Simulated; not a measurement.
Crystal: TlCrTe2.

```xyz
4
Lattice="4.1098 0.0000 0.0000 -2.0549 3.5592 0.0000 0.0000 0.0000 7.9489" Properties=species:S:1:pos:R:3 pbc="T T T"
Tl    0.0000    0.0000    0.0000
Te    0.0000    2.3728    2.5174
Te    2.0549    1.1864    5.4315
Cr    0.0000    0.0000    3.9744
```

The cell comes from a database or a generator and needn't be the stable form of this composition.

- Program: an electronic-structure code
- Task: single point
- Functional: PBE
- Potentials or basis: built-in PAW
- Cutoff: 420 eV (not typed: the program's choice for these potentials)
- k mesh: 8 × 8 × 4
- Occupations: fermi-dirac, width 0.05 eV
- Spin: collinear spin, ferromagnetic start
- Starting moments: [0.0, 0.0, 0.0, 3.0] μB

On this cell: pressure -0.1 GPa; largest force 0.175 eV/Å; net moment 3.04 μB per cell; site moments Tl -0.01; Te -0.12; Cr +3.11 μB; band gap on the k mesh none (metal or under the smearing width).

The same run follows on a disturbed copy (atoms moved at random, drawn with an rms of 0.05 Å):

```
Tl Te Cr
1.0
     4.10983    0.00000    0.00000
    -2.05492    3.55922    0.00000
     0.00000    0.00000    7.94888
Tl Te Cr
1 2 1
Direct
  0.99600 0.99397 0.00419
  0.32103 0.65849 0.32395
  0.65727 0.32688 0.68463
  0.99715 0.99971 0.50223
```

Question: What does the disturbed cell give?

Answer: The energy (extrapolated to zero smearing) moves by -0.1 meV/atom; pressure 0.1 GPa; largest force 0.232 eV/Å; net moment 3.04 μB per cell; site moments Tl -0.01; Te -0.11; Cr +3.07 μB; band gap on the k mesh none (metal or under the smearing width).

Forces on the atoms (eV/Å):
```
Tl  -0.017 -0.005 -0.015
Te   0.087  0.101 -0.039
Te   0.048  0.064 -0.065
Cr  -0.118 -0.161  0.119
```

Stress tensor (GPa, compression positive):
```
 0.09 -0.04 -0.05
-0.04  0.17 -0.05
-0.05 -0.05  0.19
```

Caveats: a cell with one magnetic atom can't hold antiferromagnetic order, which such compounds often take.

Cost: of two timed runs behind this (PBE single point; inputs of 4 atoms), the shorter needed 13 s of wall time and the longer 81 s, on 2 threads of Arm Neoverse V1. Launch command: `dft run input.yaml --threads 2 --pin off --max-ram 5120MiB --backend cpu --events-out ev --progress --plain --runs-dir out`. The hosts were shared, and the program was a development build.
